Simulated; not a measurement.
TiAs under changes of volume

One of the cells (17.663 Å³/atom); the others are scaled copies at fixed shape and fractional positions:

```
As Ti
1.0
     3.68019    0.00000    0.00000
    -1.84009    3.18714    0.00000
     0.00000    0.00000    6.02367
As Ti
2 2
Direct
  0.33333 0.66667 0.25000
  0.66667 0.33333 0.75000
  0.00000 0.00000 0.00000
  0.00000 0.00000 0.50000
```

The cell is a database's computed one.

* Program: an electronic-structure code
* Functional: LDA
* Potentials or basis: built-in PAW
* Cutoff: 420 eV (not typed: the program's choice for these potentials)
* k mesh: 8 × 8 × 5
* Occupations: fermi-dirac, width 0.05 eV
* Spin: no spin polarisation

```csv
volume (Å³/atom),energy over the lowest point (meV/atom),pressure (GPa)
16.603,0.00,0.9
16.957,1.22,-1.9
17.310,8.39,-4.5
17.663,?,?
18.017,38.13,-8.8
18.370,59.63,-10.6
18.723,84.93,-12.2
```

What does the run at 17.663 Å³/atom give?

Energy over the lowest point 20.88 meV/atom; pressure -6.8 GPa.

Worked out: A Birch-Murnaghan fit of order 3 (a polynomial in V^(-2/3)) to the other rows has its minimum at 16.71 Å³/atom with B0 = V·E''(V) = 138 GPa and B' = 4.3 at fixed shape and positions, which overstates the stiffness. It gives 20.86 meV/atom at 17.663 Å³/atom, against the run's 20.88, and -dE/dV = -6.8 GPa, against -6.8.

Energies are extrapolated to zero smearing.

Caveats: the PAW data sets come from PBE, with cores solved anew for the run's functional, which leaves a small shift of forces and pressure.

Run times: 7 timed runs behind this (LDA single point; inputs of 4 atoms) took 2.1 to 3.2 s of wall time each (median 2.3 s), on 2 threads of Arm Neoverse V1. Launch command: `dft run input.yaml --threads 2 --pin off --max-ram 5632MiB --backend cpu --events-out ev --progress --plain --runs-dir out`. The hosts were shared, and the program was a development build.
